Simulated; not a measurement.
# Relaxation of ZnSn15S32

The calculation used an electronic-structure code, DFT PBE, scalar-relativistic, plane waves, PAW. (420 eV cutoff, 2×2×2 k-mesh, shifted by half a step, Gaussian smearing of 0.01 eV, no spin polarisation)

What was changed: Zn on a Sn site (Wyckoff letter a), charge +0, atoms relaxed at the host's cell.

In a supercell of 48 atoms the defect feels its periodic images, and the cell reads as a metal on the mesh, so a level in the gap can't be told from a carrier in the bands.

Spin polarisation was left out.

Command:

```bash
dft run input.yaml --threads 4 --pin off --max-ram 10240MiB --backend cpu --events-out ev --progress --plain --runs-dir out
```

Input:

```yaml
crystal:
  lattice:
    - [7.406249828, 6.4140004978, 6.8276761428]
    - [-7.406249828, 6.4140004978, -6.8276761428]
    - [-7.406249828, -6.4140004978, 6.8276761428]
  atoms:
    - { symbol: Zn, position: [0.0, 0.75, 0.75] }
    - { symbol: Sn, position: [0.25, 0.125, 0.875] }
    - { symbol: Sn, position: [0.0, 0.5, 0.5] }
    - { symbol: Sn, position: [0.25, 0.875, 0.625] }
    - { symbol: Sn, position: [0.0, 0.25, 0.25] }
    - { symbol: Sn, position: [0.5, 0.25, 0.75] }
    - { symbol: Sn, position: [0.25, 0.625, 0.375] }
    - { symbol: Sn, position: [0.75, 0.625, 0.875] }
    - { symbol: Sn, position: [0.0, 0.0, 0.0] }
    - { symbol: Sn, position: [0.5, 0.0, 0.5] }
    - { symbol: Sn, position: [0.25, 0.375, 0.125] }
    - { symbol: Sn, position: [0.75, 0.375, 0.625] }
    - { symbol: Sn, position: [0.5, 0.75, 0.25] }
    - { symbol: Sn, position: [0.75, 0.125, 0.375] }
    - { symbol: Sn, position: [0.5, 0.5, 0.0] }
    - { symbol: Sn, position: [0.75, 0.875, 0.125] }
    - { symbol: S, position: [0.274891661, 0.9166666667, 0.8582249944] }
    - { symbol: S, position: [0.524891661, 0.2916666667, 0.9832249944] }
    - { symbol: S, position: [0.274891661, 0.6666666667, 0.6082249944] }
    - { symbol: S, position: [0.524891661, 0.0416666667, 0.7332249944] }
    - { symbol: S, position: [0.274891661, 0.4166666667, 0.3582249944] }
    - { symbol: S, position: [0.774891661, 0.4166666667, 0.8582249944] }
    - { symbol: S, position: [0.524891661, 0.7916666667, 0.4832249944] }
    - { symbol: S, position: [0.024891661, 0.7916666667, 0.9832249944] }
    - { symbol: S, position: [0.274891661, 0.1666666667, 0.1082249944] }
    - { symbol: S, position: [0.774891661, 0.1666666667, 0.6082249944] }
    - { symbol: S, position: [0.524891661, 0.5416666667, 0.2332249944] }
    - { symbol: S, position: [0.024891661, 0.5416666667, 0.7332249944] }
    - { symbol: S, position: [0.774891661, 0.9166666667, 0.3582249944] }
    - { symbol: S, position: [0.024891661, 0.2916666667, 0.4832249944] }
    - { symbol: S, position: [0.774891661, 0.6666666667, 0.1082249944] }
    - { symbol: S, position: [0.024891661, 0.0416666667, 0.2332249944] }
    - { symbol: S, position: [0.475108339, 0.7083333333, 0.0167750057] }
    - { symbol: S, position: [0.725108339, 0.0833333333, 0.1417750056] }
    - { symbol: S, position: [0.475108339, 0.4583333333, 0.7667750057] }
    - { symbol: S, position: [0.725108339, 0.8333333333, 0.8917750056] }
    - { symbol: S, position: [0.475108339, 0.2083333333, 0.5167750056] }
    - { symbol: S, position: [0.975108339, 0.2083333333, 0.0167750057] }
    - { symbol: S, position: [0.725108339, 0.5833333333, 0.6417750056] }
    - { symbol: S, position: [0.225108339, 0.5833333333, 0.1417750056] }
    - { symbol: S, position: [0.475108339, 0.9583333333, 0.2667750057] }
    - { symbol: S, position: [0.975108339, 0.9583333333, 0.7667750056] }
    - { symbol: S, position: [0.725108339, 0.3333333333, 0.3917750057] }
    - { symbol: S, position: [0.225108339, 0.3333333333, 0.8917750056] }
    - { symbol: S, position: [0.975108339, 0.7083333333, 0.5167750057] }
    - { symbol: S, position: [0.225108339, 0.0833333333, 0.6417750056] }
    - { symbol: S, position: [0.975108339, 0.4583333333, 0.2667750057] }
    - { symbol: S, position: [0.225108339, 0.8333333333, 0.3917750057] }
  host:
    lattice:
      - [3.703124914, 0.0, 0.0]
      - [-1.851562457, 3.2070002489, 0.0]
      - [0.0, 0.0, 6.8276761428]
    atoms:
      - { symbol: Sn, position: [0.0, 0.0, 0.0] }
      - { symbol: S, position: [0.3333333333, 0.6666666667, 0.2164499887] }
      - { symbol: S, position: [0.6666666667, 0.3333333333, 0.7835500113] }
basis:
  ecutwfc: 420
  xc_grid: 2
kpoints:
  mp_grid: { grid: [2, 2, 2], shift: [0.5, 0.5, 0.5] }
hamiltonian:
  xc: pbe
scf:
  occupations: { method: gaussian, width: 0.01 }
output:
  forces: true
  stress: false
  eigenvalues: true
  charged_corrections:
    defect_position: [0.0, 0.75, 0.75]
    epsilon: [[16.679, 0.0, 0.0], [0.0, 16.679, 0.0], [0.0, 0.0, 3.6595]]
  write_density: true
  write_potential: true
  elf: true
  volumetric_format: npy
relax:
  adjacent_minimum: "off"
  f_tol: 0.025
  max_steps: 45
```

F is the free energy.

Steps:

| step | F − F(1) (eV) | largest force component (eV/Å) |
| --- | --- | --- |
| 1 | 0.0000 | 0.480 |
| 2 | -0.0358 | 0.389 |
| 3 | -0.1027 | 0.048 |
| 4 | -0.1043 | 0.025 |

Relaxed structure:

```yaml
crystal:
  lattice:
    - [7.40625, 6.41400, 6.82768]
    - [-7.40625, 6.41400, -6.82768]
    - [-7.40625, -6.41400, 6.82768]
  atoms:
    - { symbol: Zn, position: [0.00000, 0.75000, 0.75000] }
    - { symbol: Sn, position: [0.24734, 0.12162, 0.87328] }
    - { symbol: Sn, position: [0.00000, 0.50274, 0.50274] }
    - { symbol: Sn, position: [0.24734, 0.87406, 0.62572] }
    - { symbol: Sn, position: [0.00000, 0.25000, 0.25000] }
    - { symbol: Sn, position: [0.50000, 0.25000, 0.75000] }
    - { symbol: Sn, position: [0.24968, 0.62542, 0.37549] }
    - { symbol: Sn, position: [0.75266, 0.62594, 0.87428] }
    - { symbol: Sn, position: [0.00000, 0.99726, 0.99726] }
    - { symbol: Sn, position: [0.50000, 0.00065, 0.50065] }
    - { symbol: Sn, position: [0.24968, 0.37419, 0.12426] }
    - { symbol: Sn, position: [0.75266, 0.37838, 0.62672] }
    - { symbol: Sn, position: [0.50000, 0.75000, 0.25000] }
    - { symbol: Sn, position: [0.75032, 0.12581, 0.37574] }
    - { symbol: Sn, position: [0.50000, 0.49935, 0.99935] }
    - { symbol: Sn, position: [0.75032, 0.87458, 0.12451] }
    - { symbol: S, position: [0.26815, 0.91320, 0.85495] }
    - { symbol: S, position: [0.52353, 0.29024, 0.98261] }
    - { symbol: S, position: [0.27505, 0.66658, 0.60785] }
    - { symbol: S, position: [0.52353, 0.04092, 0.73329] }
    - { symbol: S, position: [0.27465, 0.41675, 0.35790] }
    - { symbol: S, position: [0.77456, 0.41569, 0.85886] }
    - { symbol: S, position: [0.52491, 0.79192, 0.48325] }
    - { symbol: S, position: [0.02424, 0.79079, 0.97849] }
    - { symbol: S, position: [0.27505, 0.16720, 0.10847] }
    - { symbol: S, position: [0.77529, 0.16712, 0.60882] }
    - { symbol: S, position: [0.52491, 0.54166, 0.23299] }
    - { symbol: S, position: [0.02424, 0.54575, 0.73345] }
    - { symbol: S, position: [0.77495, 0.91694, 0.35801] }
    - { symbol: S, position: [0.02536, 0.29260, 0.48409] }
    - { symbol: S, position: [0.77529, 0.66647, 0.10817] }
    - { symbol: S, position: [0.02536, 0.04128, 0.23277] }
    - { symbol: S, position: [0.47509, 0.70808, 0.01675] }
    - { symbol: S, position: [0.72535, 0.08325, 0.14210] }
    - { symbol: S, position: [0.47647, 0.45908, 0.76671] }
    - { symbol: S, position: [0.72495, 0.83342, 0.89215] }
    - { symbol: S, position: [0.47647, 0.20976, 0.51739] }
    - { symbol: S, position: [0.97464, 0.20740, 0.01591] }
    - { symbol: S, position: [0.73185, 0.58680, 0.64505] }
    - { symbol: S, position: [0.22505, 0.58306, 0.14199] }
    - { symbol: S, position: [0.47509, 0.95834, 0.26701] }
    - { symbol: S, position: [0.97576, 0.95425, 0.76655] }
    - { symbol: S, position: [0.72495, 0.33280, 0.39153] }
    - { symbol: S, position: [0.22471, 0.33288, 0.89118] }
    - { symbol: S, position: [0.97576, 0.70921, 0.52151] }
    - { symbol: S, position: [0.22544, 0.08431, 0.64114] }
    - { symbol: S, position: [0.97464, 0.45872, 0.26723] }
    - { symbol: S, position: [0.22471, 0.83353, 0.39183] }
```

The run converged. It took 4 min on 4 threads of Intel(R) Xeon(R) Platinum 8259CL CPU @ 2.50GHz (Skylake/Cascade Lake), on a shared host, peak memory 6.1 GiB.